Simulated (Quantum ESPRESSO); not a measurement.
## CuO (Tenorite) in Quantum ESPRESSO: the effect of strain

CuO (Tenorite):

```
Cu O
1.0
     2.25086   -1.71340    0.00000
     2.25086    1.71340    0.00000
    -0.82613    0.00000    5.05944
Cu O
2 2
Direct
  0.49680 0.00320 0.50000
  0.00320 0.49680 0.00000
  0.40560 0.57140 0.75370
  0.57140 0.40560 0.25370
```

Alike in all runs:

- Program: Quantum ESPRESSO 7.5
- Task: relaxation of the atoms
- Functional: PBEsol
- Potentials or basis: GBRV 1.5 PBEsol
- Cutoff: 762 eV
- Density cutoff: 6095 eV
- k mesh: 4 × 4 × 2
- Occupations: fermi-dirac, width 0.05 eV
- Spin: no spin polarisation
- Kind of strain: uniaxial_x
- Mixing beta: 0.5
- Most SCF iterations: 120
- SCF threshold: 8e-10 Ry
- Most ionic steps: 40
- Forc conv thr: 0.0004 Ry/bohr
- Etot conv thr: 1e-05 Ry

Each run relaxes the cell or the atoms first.

| strain | pressure (GPa) |
| --- | --- |
| -0.04 | 7.2 |
| -0.02 | ? |
| -0.01 | 1.1 |
| 0 | -0.6 |
| 0.01 | -2.3 |
| 0.02 | -3.9 |
| 0.04 | -6.7 |

Task: What does the run with strain -0.02 give?

Result: Pressure 3.1 GPa.

Worked out: A parabola through the other rows of the pressure, of slope -196 GPa per unit of strain there, gives 3.1 GPa, against the run's 3.1.

Caveats: all runs use coarse meshes; the run has no spin polarisation.

Run times: 7 timed runs behind this (PBEsol relaxation; inputs of 4 atoms) took 66 to 98 s of wall time each (median 88 s), on 2 MPI ranks of Arm Neoverse V2. Launch command: `OMP_NUM_THREADS=1 mpirun -n 2 pw.x -nk 2 -in pw.in > pw.out`. The hosts were shared with other jobs.
